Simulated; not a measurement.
# BaVO3 (Pm-3m): equation of state

Aim: energy against volume of BaVO3 in PBE, for its equilibrium volume and stiffness.

All numbers are computed with an electronic-structure code; they aren't measurements. Logs are shortened: lines on timing, memory, paths and dates and some standing lists are left out, and cuts for length are marked.

## Step 1: The structure

The structure is cubic, space group Pm-3m (No. 221). Conventional cell: a = 3.982 Å, b = 3.982 Å, c = 3.982 Å, α = 90.00°, β = 90.00°, γ = 90.00°. Around Ba (site symmetry m-3m) lie 12 O at 2.82 Å. V (site symmetry m-3m) is surrounded by 6 O at 1.99 Å. O (site symmetry 4/mmm) has 2 V at 1.99 Å as nearest neighbours.

The cell comes from a database or a generator and needn't be the stable form of this composition.

## Step 2: Single point, PBE, collinear spin, ferromagnetic start, 11.87 Å³/atom (volume scaled by 0.94)

File input.yaml:

```yaml
crystal:
  lattice:
    - [3.9011869842, 0.0, 0.0]
    - [0.0, 3.9011869842, 0.0]
    - [0.0, 0.0, 3.9011869842]
  atoms:
    - { symbol: Ba, position: [0.0, 0.0, 0.0] }
    - { symbol: V, position: [0.5, 0.5, 0.5], spin: 2.0 }
    - { symbol: O, position: [0.5, 0.5, 0.0] }
    - { symbol: O, position: [0.0, 0.5, 0.5] }
    - { symbol: O, position: [0.5, 0.0, 0.5] }
hamiltonian:
  xc: pbe
  pseudopotentials: { kind: paw }
magnetization:
  spin_polarized: true
kpoints:
  mp_grid: { grid: [7, 7, 7] }
scf:
  occupations: { method: fermi_dirac, width: 0.05 }
output:
  forces: true
  stress: true
  eigenvalues: true
```

Potentials or basis: built-in PAW.

Started as:

```console
dft run input.yaml --threads 2 --pin off --max-ram 5120MiB --backend cpu --events-out ev --progress --plain --runs-dir out
```

Standard output:

```text
Warning: RAYON_NUM_THREADS=2 ignored (pool sized by the plan → 2); use --threads N
Engine: dft, x86_64-unknown-linux-gnu
Pseudopotentials: kind: paw
Pseudopotential: Ba, paw, valence charge 10, recommended cutoff 420 eV (normal), Ba.paw
Pseudopotential: V, paw, valence charge 13, recommended cutoff 420 eV (normal), V.paw
Pseudopotential: O, paw, valence charge 6, recommended cutoff 420 eV (normal), O.paw
Functional definition: PBE
  parameter kappa = 0.804
  parameter beta = 0.06672455060314922
  exchange = pbe_x(kappa = kappa, mu = beta*pi^2/3)
  correlation = pbe_c(beta = beta)
Crystal: 5 atoms, lattice volume = 59.373 Å³
Basis set: ecut = 420 eV, 1189 PW (Γ), exchange–correlation on 54×54×54 points (8 copies of the dense FFT grid, shifted against one another)
Bands: 27, of which v1, the nominal top of the filled ones, is band 21 counted from 1 (20 counted from 0)
Symmetry: 48 space group operations
Space group: Pm-3m (ITA 221), of the structure as read, at distance tolerance 3.9e-5 Å
Magnetic group: BNS 221.92 (UNI 1594), of the structure as read, at distance tolerance 3.9e-5 Å
k-points: 20 of 343
Non-local potential: Ba, projectors of the file, l = 0: 3, l = 1: 2, l = 2: 2, l = 3: 2
Non-local potential: V, projectors of the file, l = 0: 3, l = 1: 2, l = 2: 3, l = 3: 1
Non-local potential: O, projectors of the file, l = 0: 2, l = 1: 2, l = 2: 1
PAW form: soft (Blöchl's): semilocal exchange-correlation on the pseudo side does not see the compensation charge
PAW one-centre angular grid: Ba, 194 points (default); XC on 64 Gauss nodes
PAW one-centre angular grid: V, 590 points (default); XC on 64 Gauss nodes
PAW one-centre angular grid: O, 110 points (default); XC on 64 Gauss nodes
Initial density: superposition of atomic densities (chi_scale 0.1, normalization cell, long waves kept (reshape's long-wave potential 0.00 eV rms))
Starting moments: Σ|m| = 2 μB on 1 of 5 sites
Initial wavefunctions: pseudopotential atomic-orbital guess
Functional: x = pbe(κ = 0.804, μ = 0.2195149727645171), c = pbe(β = 0.06672455060314922)
SCF iter   1: F=—  HF=-10571.702935 eV  |F-HF|=—  |Δ(HF+E_count)|=         —  Δρ=8.28e-2 (↑8.28e-2 ↓5.05e-2)  dr2=2.28e0  dr2_m=2.15e0  M=0.134 μB ∫|m|=0.283 μB  β_m=0.30  ethr=3.10e-3  ⟨swp⟩=8.2  Hψ=5436  notcnv=0
Mixer restart at iter 1: flushing history
preconditioner: auto → Kerker (q_TF=auto, 2.565 Å⁻¹)  [metal: Δε(μ)=0.068 eV  Ē_g=12.051 eV  σ=0.050 eV  W_gap=0.32  n_scr=18 (ndim 8)  ℏωp=26.8 eV  f_vac=0.000  D(μ)=1.17/eV (n_scr^D=6)]
spin=Collinear: Kerker preconditioning applied to the charge; magnetization (m = ρ↑ − ρ↓) channel mixes plain (no charge-response kernel on spin).
SCF iter   2: F=—  HF=-10570.727177 eV  |F-HF|=—  |Δ(HF+E_count)|=   9.76e-1  Δρ=5.60e-2 (↑5.60e-2 ↓4.05e-2)  dr2=1.11e0  dr2_m=1.11e0  M=0.114 μB ∫|m|=0.236 μB  β_m=0.64  ethr=3.10e-3  ⟨swp⟩=2.0  Hψ=1639  notcnv=0  defer=7
SCF iter   3: F=—  HF=-10570.143803 eV  |F-HF|=—  |Δ(HF+E_count)|=   5.83e-1  Δρ=7.28e-3 (↑4.61e-3 ↓7.28e-3)  dr2=7.92e-2  dr2_m=7.15e-3  M=0.065 μB ∫|m|=0.108 μB  β_m=0.76  ethr=2.71e-3  ⟨swp⟩=3.4  Hψ=2017  notcnv=0  defer=8
SCF iter   4: F=—  HF=-10570.157292 eV  |F-HF|=—  |Δ(HF+E_count)|=   1.35e-2  Δρ=2.89e-3 (↑1.86e-3 ↓2.89e-3)  dr2=1.62e-2  dr2_m=5.57e-4  M=0.036 μB ∫|m|=0.055 μB  β_m=0.88  ethr=1.93e-4  ⟨swp⟩=2.5  Hψ=2207  notcnv=0  defer=3
SCF iter   5: F=—  HF=-10570.154715 eV  |F-HF|=—  |Δ(HF+E_count)|=   2.58e-3  Δρ=2.13e-3 (↑2.13e-3 ↓1.74e-3)  dr2=7.05e-3  dr2_m=4.66e-5  M=0.013 μB ∫|m|=0.018 μB  β_m=0.77  ethr=3.96e-5  ⟨swp⟩=2.2  Hψ=2235  notcnv=0  defer=3
SCF iter   6: F=—  HF=-10570.155730 eV  |F-HF|=—  |Δ(HF+E_count)|=   1.01e-3  Δρ=7.92e-4 (↑7.92e-4 ↓4.48e-4)  dr2=7.83e-4  dr2_m=2.53e-5  M=0.010 μB ∫|m|=0.014 μB  β_m=0.89  ethr=1.72e-5  ⟨swp⟩=2.0  Hψ=1701  notcnv=0  defer=3
SCF iter   7: F=—  HF=-10570.156075 eV  |F-HF|=—  |Δ(HF+E_count)|=   3.45e-4  Δρ=2.19e-4 (↑2.19e-4 ↓1.50e-4)  dr2=2.79e-5  dr2_m=1.39e-5  M=0.005 μB ∫|m|=0.008 μB  β_m=0.91  ethr=1.91e-6  ⟨swp⟩=2.0  Hψ=1928  notcnv=0  defer=3
SCF iter   8: F=—  HF=-10570.157291 eV  |F-HF|=—  |Δ(HF+E_count)|=   1.22e-3  Δρ=8.52e-5 (↑7.67e-5 ↓8.52e-5)  dr2=1.14e-6  dr2_m=3.18e-6  M=0.002 μB ∫|m|=0.003 μB  β_m=0.96  ethr=6.80e-8  ⟨swp⟩=2.1  Hψ=1904  notcnv=0  defer=3
SCF iter   9: F=—  HF=-10570.157291 eV  |F-HF|=—  |Δ(HF+E_count)|=   5.58e-7  Δρ=5.04e-5 (↑1.26e-5 ↓5.04e-5)  dr2=1.27e-6  dr2_m=4.56e-7  M=0.001 μB ∫|m|=0.001 μB  β_m=0.98  ethr=2.77e-9  ⟨swp⟩=2.0  Hψ=1925  notcnv=0  defer=3
SCF iter  10: F=—  HF=-10570.157291 eV  |F-HF|=—  |Δ(HF+E_count)|=   2.08e-7  Δρ=1.50e-5 (↑1.50e-5 ↓1.25e-5)  dr2=2.76e-8  dr2_m=9.00e-8  M=0.000 μB ∫|m|=0.001 μB  β_m=0.99  ethr=2.77e-9  ⟨swp⟩=2.0  Hψ=1722  notcnv=0  defer=3
SCF iter  11: F=—  HF=-10570.157291 eV  |F-HF|=—  |Δ(HF+E_count)|=   2.64e-8  Δρ=2.30e-6 (↑1.41e-6 ↓2.30e-6)  dr2=1.61e-9  dr2_m=1.24e-9  M=0.000 μB ∫|m|=0.000 μB  β_m=0.98  ethr=6.74e-11  ⟨swp⟩=2.2  Hψ=1909  notcnv=0  defer=3
SCF iter  12: F=—  HF=-10570.157291 eV  |F-HF|=—  |Δ(HF+E_count)|=  1.11e-10  Δρ=5.51e-7 (↑5.51e-7 ↓5.38e-7)  dr2=7.04e-10  dr2_m=4.35e-12  M=0.000 μB ∫|m|=0.000 μB  β_m=0.99  ethr=3.92e-12  ⟨swp⟩=2.5  Hψ=1930  notcnv=0  defer=3
SCF iter  13: F=-10570.157291 eV  HF=-10570.157291 eV  |F-HF|=1.82e-12  |Δ(HF+E_count)|=  7.28e-12  Δρ=8.12e-8 (↑6.09e-8 ↓8.12e-8)  dr2=1.08e-11  dr2_m=3.59e-13  M=0.000 μB ∫|m|=0.000 μB  ethr=1.72e-12  ⟨swp⟩=2.5  Hψ=3311  notcnv=0
SCF 1 converged in 13 iterations: F = -10570.157291 eV  dr2 = 1.08e-11
WARN: the starting moments were not kept: the SCF closed with an absolute magnetisation of 2.9e-6 μB, where they sum to 2 μB in size (1 site). That is at most 0.1 of that sum. Measured as dr2_m measures the in/out step, that magnetisation stands 6.1e-12 eV from none, at or under the dr2_threshold of 1.0e-7 eV: it is no larger than a step whose dr2_m would equal this threshold. The system may hold no moment; this SCF shows only that its start led to no more than that. To try another start: raise the starting moments (crystal.atoms[].spin, magnetization.per_species, magnetization.initial_magnetization, or on a non-collinear deck that types none of these the spinor_matrix: blocks that start its atoms; where the total moment is fixed, keep their sum and leave initial_magnetization as it is; typed ones take the place of any that the run laid by itself, positive ones on a crystal's lanthanoids without a Hubbard term where scf.initial_density.shell_occupations: [] is typed) or, if the notice of its spin-set hold's release reads "site moments contracting" or "site moments show no strong build", lengthen the hold (scf.mixing.spin_hold: { on: { confirm: 4 } }). Each may lead to a state that holds a moment. A second SCF, from the converged charge density, with the starting moments and any scf.initial_density.shell_occupations laid on it anew, would have followed, and was not run: the deck does not ask for one (magnetization.retry_lost_moments is false, the default). To let it run, set magnetization.retry_lost_moments: true and run the deck again, where that key's refused combinations let it; where memory then withholds it, that run's warning says so.
SCF converged after 13 iterations
Magnetization: 0.0000 μB (20.5000 up, 20.5000 down)
Absolute magnetization: 0.0000 μB (∫|ρ↑−ρ↓|, with the PAW one-centre terms)
Spin contamination: 0.0000 ħ² per cell (⟨S²⟩ above its minimum at these occupations)
Per-site moments (μB) at R_I (Å): [(-1.0301342621645365e-8, 1.1379042556218633), (2.051131404086898e-6, 0.8046198154912501), (-7.411964838914301e-8, 0.8046198154912501), (-7.411964852610713e-8, 0.8046198154912501), (-7.411964840400344e-8, 0.8046198154912501)]
Free energy (F): -10570.157291 eV
Harris-Foulkes:  -10570.157291 eV  (|F-HF|=1.82e-12)
Internal energy: -10570.145553 eV  (E = F + TS)
E sigma→0 (E₀):  -10570.151422 eV
Entropy (-TS):   -0.011738 eV (-2.348 meV/atom)
Fermi energy:    13.180627 eV
--- Per-component energies (eV) ---
  E_band       = -136.945404
  E_kinetic    = 1036.115933
  E_local      = -2325.574889  (includes V_loc(G=0)·N_el)
  E_nonlocal   = 150.996107
  E_hartree    = 962.888125
  E_xc         = -524.162009
  E_vxc        = -589.291434  (∫ρ·V_xc dr)
  E_paw        = -6809.405320  (= ΣΔE_a)
  E_vpaw       = -334.975090  (= ΣTr[D̂ρ^β])
  E_aug_tail   = 0.007738  (compensation charges beyond the density's cutoff)
  E_ewald      = -3061.011238
  E_smearing   = -0.011738  (= −TS)
  E_closure    = -0.000000  (closes the sum)
  Σ components = -10570.157291   (vs F -10570.157291, Δ=0.00e0)
--- Forces (eV/Å), atoms counted from 1 ---
  atom   1  Ba    -0.00000000     0.00000000     0.00000000
  atom   2  V      0.00000000    -0.00000000    -0.00000000
  atom   3  O      0.00000000     0.00000000     0.00000000
  atom   4  O      0.00000000     0.00000000     0.00000000
  atom   5  O      0.00000000    -0.00000000    -0.00000000
  max |Σ_I F_I| component: 7.72e-29 eV/Å
--- Stress (GPa, compression-positive) ---
        6.525774       0.000000       0.000000
        0.000000       6.525774       0.000000
        0.000000       0.000000       6.525774
  P = ⅓ Tr σ = 6.5258 GPa (65.258 kbar)
--- Band table (eV; the first three rows and the last of 40) ---
  k-point 0 ↑: bands = ["-52.5263", "-26.3443", "-26.3443", "-26.3443", "-13.1479", "-5.9022", "-5.1448", "-5.1448", "1.6319", "1.6319", "1.6319", "8.7057", "8.7057", "8.7057", "9.9814", "9.9814", "9.9814", "11.1614", "11.1614", "11.1614", "12.3570", "12.3570", "12.3570", "14.4467", "14.4467", "16.6210", "16.6210"]
  k-point 1 ↑: bands = ["-52.5263", "-26.3496", "-26.3440", "-26.3440", "-13.1148", "-5.9331", "-5.1447", "-5.1373", "1.6757", "1.6757", "1.7449", "8.3239", "8.6352", "8.6352", "9.7284", "9.7284", "9.8042", "10.6353", "10.9679", "10.9679", "12.3754", "12.8125", "12.8125", "14.4491", "15.0408", "17.0078", "17.0352"]
  k-point 2 ↑: bands = ["-52.5261", "-26.3613", "-26.3435", "-26.3435", "-13.0383", "-6.0761", "-5.1203", "-5.0550", "1.7788", "1.7788", "1.9950", "7.5248", "8.3974", "8.3974", "9.3909", "9.3909", "9.4486", "9.8160", "10.6694", "10.6694", "12.4172", "13.5716", "13.5716", "14.4530", "15.9709", "17.9010", "18.0934"]
  k-point 19 ↓: bands = ["-52.5252", "-26.3675", "-26.3674", "-26.3674", "-12.7647", "-5.1305", "-5.0307", "-5.0307", "0.8185", "0.8185", "0.9587", "6.3396", "7.1177", "7.1177", "8.6513", "8.8596", "8.8596", "11.0426", "11.0426", "11.1233", "14.7153", "14.7153", "14.7153", "18.1755", "18.1755", "18.8169", "18.8624"]
```

It took 4.7 s on 2 threads of Intel Xeon at 2.70GHz, shared host; peak memory 0.41 GiB.

What came out:

* Free energy: -10570.1573 eV
* Pressure: 6.5 GPa
* Band gap on the k mesh: none (metal or under the smearing width)
* Net moment: 0.00 μB per cell
* Absolute moment: 0.00 μB per cell

Caveat: the pressure holds a Pulay correction of +0.6 GPa for the finite cutoff; semilocal functionals often make such compounds metallic where correlation or magnetic order opens a gap, which also shifts bond lengths; the starting moments weren't kept.

(Part 1 of 2 ends here.)
